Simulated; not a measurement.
**NaF: from pressures at one cell to lattice constants**

```cif
data_structure
_symmetry_space_group_name_H-M 'Fm-3m'
_symmetry_Int_Tables_number 225
_cell_length_a 4.6466
_cell_length_b 4.6466
_cell_length_c 4.6466
_cell_angle_alpha 90.000
_cell_angle_beta 90.000
_cell_angle_gamma 90.000
_cell_volume 100.32
loop_
_atom_site_label
_atom_site_type_symbol
_atom_site_symmetry_multiplicity
_atom_site_Wyckoff_symbol
_atom_site_fract_x
_atom_site_fract_y
_atom_site_fract_z
_atom_site_occupancy
Na1 Na 4 a 0.00000 0.00000 0.00000 1
F1 F 4 b 0.50000 0.00000 0.00000 1
```

The runs use the primitive cell with vectors (0.000, 2.323, 2.323), (2.323, 0.000, 2.323), (2.323, 2.323, 0.000) Å, to which the k mesh refers.

The structure is an experimental refinement, used without relaxation.

All-electron LAPW, scalar-relativistic.

Settings: a Γ-centred 10×10×10 k mesh, Fermi–Dirac smearing of 0.02 eV, basis error target 0.5 meV/atom, no spin polarisation.

With PBE, a Birch–Murnaghan fit over five volumes gives V0 = 12.99 Å³/atom, B0 = 44.7 GPa and B0′ = 4.54. At the listed cell (12.54 Å³/atom) the functionals give these pressures:

```tsv
functional	P (GPa)
PBE	1.72
LDA	-4.61
PBEsol	-0.52
r²SCAN	-1.72
```

Problem. Taking the stiffness at this cell, B = B0 + B0′P = 52.5 GPa, to hold for all functionals, estimate each one's zero-pressure volume for this shape.

Solution. Murnaghan's form from the cell, V0 = V (1 − B0′P/B)^(−1/B0′), gives LDA 11.65, PBEsol 12.42, r²SCAN 12.16 Å³/atom, against 12.99 for PBE; in length, LDA -3.6 %, PBEsol -1.5 %, r²SCAN -2.2 % from PBE. Each functional's own stiffness differs, by 20 to 30 % at times, and the shifts of volume are uncertain by as much.

Run times: 8 timed runs behind this (inputs of 2 atoms) needed 5.5 to 9 s of wall time each (median 8 s), on one thread (processor not recorded). Launch command of the longest: `dft run input.yaml --threads 1 --pin off --max-ram 2048MiB --backend cpu --events-out ev --progress --plain --runs-dir out`. The program was a development build.
